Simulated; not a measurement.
# ZrGe2: the cost of one run

Method: reference: DFT PBE, plane waves, PAW, scalar-relativistic, no spin polarisation.

**1. The starting structure**

It takes space group Cmcm (No. 63, orthorhombic). The conventional cell has a = 3.802 Å, b = 15.025 Å, c = 3.773 Å, α = 90.00°, β = 90.00°, γ = 90.00°. Ge (site symmetry m2m) has 4 Ge at 2.68 Å and 4 Zr at 2.87 to 2.88 Å as nearest neighbours. Zr (site symmetry m2m) is surrounded by 10 Ge at 2.77 to 3.12 Å. Ge (site symmetry m2m) is surrounded by 2 Ge at 2.59 Å and 4 Zr at 2.77 Å.

Coordinates:

```cif
data_structure
_symmetry_space_group_name_H-M 'Cmcm'
_symmetry_Int_Tables_number 63
_cell_length_a 3.8021
_cell_length_b 15.0255
_cell_length_c 3.7733
_cell_angle_alpha 90.000
_cell_angle_beta 90.000
_cell_angle_gamma 90.000
_cell_volume 215.56
loop_
_atom_site_label
_atom_site_type_symbol
_atom_site_symmetry_multiplicity
_atom_site_Wyckoff_symbol
_atom_site_fract_x
_atom_site_fract_y
_atom_site_fract_z
_atom_site_occupancy
Ge1 Ge 4 c 0.00000 0.75000 0.25000 1
Zr1 Zr 4 c 0.50000 0.60600 0.25000 1
Ge2 Ge 4 c 0.50000 0.94100 0.25000 1
```

**2. Baseline**

The input, input.yaml:

```yaml
crystal:
  lattice:
    - [3.802073, 0.0, 0.0]
    - [1.901036, -7.512739, 0.0]
    - [0.0, 0.0, -3.773276]
  atoms:
    - { symbol: Ge, position: [0.75, 0.5, 0.75] }
    - { symbol: Ge, position: [0.25, 0.5, 0.25] }
    - { symbol: Zr, position: [0.106, 0.788, 0.75] }
    - { symbol: Zr, position: [0.894, 0.212, 0.25] }
    - { symbol: Ge, position: [0.441, 0.118, 0.75] }
    - { symbol: Ge, position: [0.559, 0.882, 0.25] }
  symmetry: { tolerance: 0.0003 }
kpoints:
  mp_grid: { grid: [5, 5, 5], shift: [0, 0, 0] }
magnetization:
  spin_polarized: false
scf:
  occupations: { method: fermi_dirac }
hamiltonian:
  pseudopotentials: { kind: paw }
  xc: pbe
basis:
  ecutwfc: 420
output:
  forces: true
  stress: true
  eigenvalues: true
```

The run is started by

```
dft run input.yaml --threads 1 --pin off --max-ram 2560MiB --backend cpu --events-out ev --progress --plain --runs-dir out
```

Q: Estimate wall time and peak memory on 1 thread of Arm Neoverse V2, shared host.

About 7.7 s, with a peak of 0.41 GiB.
